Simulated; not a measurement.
The system is NbAs.

```
Nb As
1.0
    -1.72585    1.72585    5.84000
     1.72585   -1.72585    5.84000
     1.72585    1.72585   -5.84000
Nb As
2 2
Direct
  0.50000 0.00000 0.50000
  0.75000 0.75000 0.00000
  0.91600 0.41600 0.50000
  0.16600 0.16600 0.00000
```

Base run:

```yaml
Program: an electronic-structure code
Functional: PBEsol
Potentials_or_basis: all-electron LAPW, non-relativistic
Cutoff: 247 eV
Density_cutoff: 987 eV
Basis_error_allowed: 0.002 eV/atom
k_mesh: 11 × 11 × 11
Occupations: fermi-dirac, width 0.05 eV
Spin: no spin polarisation
```

Its results: pressure -0.6 GPa; largest force 0.314 eV/Å.

Q: After a change of settings the same cell gave: pressure -2.3 GPa; largest force 0.288 eV/Å. Which change was it?
A. functional from PBEsol to PBE; potentials or basis from all-electron LAPW, non-relativistic to all-electron LAPW, scalar-relativistic
B. functional from PBEsol to LDA; potentials or basis from all-electron LAPW, non-relativistic to all-electron LAPW, scalar-relativistic
C. functional from PBEsol to r2SCAN; potentials or basis from all-electron LAPW, non-relativistic to all-electron LAPW, scalar-relativistic
D. potentials or basis from all-electron LAPW, non-relativistic to all-electron LAPW, inner shells corrected to Dirac's equation

A: D.

Caveats: relativity is left out, which matters for the heavier elements (some runs).

Not every run made on this cell is shown here.

Time and hardware: 12 timed runs behind this (inputs of 4 atoms) took 66 s to 4.2 min of wall time each (median 2.4 min), on 2 threads of Arm Neoverse V1 or Arm Neoverse V2. For example: PBEsol band structure (4 runs), 66 s to 2.4 min each; LDA band structure, 2.8 min; PBE band structure, 2.8 min; PBEsol single point, 3 min; r2SCAN band structure, 3.1 min. This isn't a like-for-like benchmark. The hosts were shared with other jobs. The program was a development build.
